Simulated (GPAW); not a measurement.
Runs of GPAW 26.7.0 on Hf. Symmetry: P6_3/mmc, No. 194, hexagonal system. The conventional cell has a = 3.197 Å, b = 3.197 Å, c = 5.058 Å, α = 90.00°, β = 90.00°, γ = 120.00°. Hf (site symmetry -6m2) is surrounded by 12 Hf at 3.13 to 3.20 Å. 

| task | level | potentials or basis | spin | cell | k mesh | maxiter | fermi k mesh | eigensolver | band path | band points | other keys | gap on the mesh (eV) | pressure (GPa) |
| --- | --- | --- | --- | --- | --- | --- | --- | --- | --- | --- | --- | --- | --- |
| Fermi surface | OLYP | PAW data sets generated in the run's folder for this functional, pw | off | as given | 10 × 10 × 5 | 60 | 16 × 16 × 8 | davidson niter=4 | - | - | several, not listed | none | (a) |
| band structure | TASK | GPAW PAW data sets (gpaw-data 1.2.1), pw | SOC, no magnetisation | as given | 7 × 7 × 4 | 150 | - | - | GMKGALHA,LM,KH | 60 | - | - | 5.1 |
| relaxation of cell and atoms | r2SCAN+D4 | GPAW PAW data sets (gpaw-data 1.2.1), pw | off | relaxed | 7 × 7 × 4 | 150 | - | - | - | - | - | none | 0.0 |
| relaxation of cell and atoms | BP86+D3(BJ) | PAW data sets generated in the run's folder for this functional, pw | off | relaxed to 2 GPa | 7 × 7 × 4 | 150 | - | - | - | - | - | none | 2.0 |

Alike in all rows: cutoff (eV) 600; smearing fermi-dirac 0.05 eV.

Task: Fill in the values left out.

Result: (a) 0.9.

Caveats: the PAW data sets were made with another functional, which shifts forces and pressure a little (some runs); the real-space grid changes only in steps as the cell moves (some runs); pairwise dispersion overbinds metals, which lowers pressure and volume (some runs); spin-orbit coupling was added after a scalar SCF, so levels and gaps hold it while energy, forces, pressure and moments don't (some runs); this program's spin-orbit splittings come out too wide for heavy elements (some runs).

A k mesh can miss the band edges, and rows without SOC leave out spin-orbit coupling on Hf.

A gap of «none» marks a metal or a gap under the smearing width.

Runs at the PBE level aren't shown here.

Timing: 4 timed runs behind this took 44 s to 2.7 min of wall time each, on one thread of various AMD EPYC and Arm Neoverse processors. Among them: BP86+D3(BJ) cell relaxation, 44 s; TASK band structure, 2.3 min; r2SCAN+D4 cell relaxation, 2.7 min. The times give a sense of scale, and aren't a controlled comparison. The hosts were shared with other jobs.
